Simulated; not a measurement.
The system is Sr2CuO3.

```
Sr Cu O
1.0
    -1.74250    1.95600    6.34400
     1.74250   -1.95600    6.34400
     1.74250    1.95600   -6.34400
Sr Cu O
2 1 3
Cartesian
  0.0000 1.9560 4.4713
  1.7425 0.0000 1.8727
  0.0000 1.9560 0.0000
  0.0000 0.0000 0.0000
  0.0000 1.9560 1.9540
  1.7425 0.0000 4.3900
```

- Program: an electronic-structure code
- Task: relaxation of cell and atoms
- Functional: RPBE
- Dispersion: D4
- Potentials or basis: built-in PAW
- Cutoff: 420 eV (not typed: the program's choice for these potentials)
- k mesh: 10 × 10 × 10
- Occupations: fermi-dirac, width 0.05 eV
- Spin: no spin polarisation

At the start: volume 14.41 Å³/atom.

Where does the relaxation end?

It ends after 8 steps and the volume is 14.76 Å³/atom (+2.4 %); space group Immm (No. 71, to 0.05 Å).

Step by step:
```csv
step,energy change (eV),largest force (eV/Å),volume (Å³)
1,0.0000,0.2422,86.49
2,-0.0176,0.0235,88.31
3,-0.0176,0.0191,88.53
4,-0.0180,0.0032,88.47
5,-0.0180,0.0001,88.49
6,-0.0236,0.0003,88.49
7,-0.0234,0.0013,88.59
8,-0.0236,0.0012,88.59
```

Final structure:
```cif
data_structure
_symmetry_space_group_name_H-M 'P 1'
_symmetry_Int_Tables_number 1
_cell_length_a 6.8763
_cell_length_b 6.8763
_cell_length_c 6.8763
_cell_angle_alpha 150.387
_cell_angle_beta 146.416
_cell_angle_gamma 45.375
_cell_volume 88.59
loop_
_atom_site_label
_atom_site_type_symbol
_atom_site_fract_x
_atom_site_fract_y
_atom_site_fract_z
_atom_site_occupancy
Sr1 Sr 0.85310 0.35310 0.50000 1
Sr2 Sr 0.14690 0.64690 0.50000 1
Cu1 Cu 0.50000 0.00000 0.50000 1
O1 O 0.00000 0.00000 0.00000 1
O2 O 0.65499 0.15499 0.50000 1
O3 O 0.34501 0.84501 0.50000 1
```

Caveat: the plane-wave basis is chosen anew once the cell has moved, so the energies of steps on either side of that aren't comparable; the pressure holds a Pulay correction of +0.4 GPa for the finite cutoff; the run has no spin polarisation; the PAW data sets come from PBE, with cores solved anew for the run's functional, which leaves a small shift of forces and pressure.

The RPBE+D4 cell relaxation behind this (6 atoms in its input) took 2.5 min of wall time on 2 threads of Arm Neoverse V1, with a peak memory of 0.65 GiB. Command: `dft run input.yaml --threads 2 --pin off --max-ram 5120MiB --backend cpu --events-out ev --progress --plain --runs-dir out`. The host was shared, and the program was a development build.
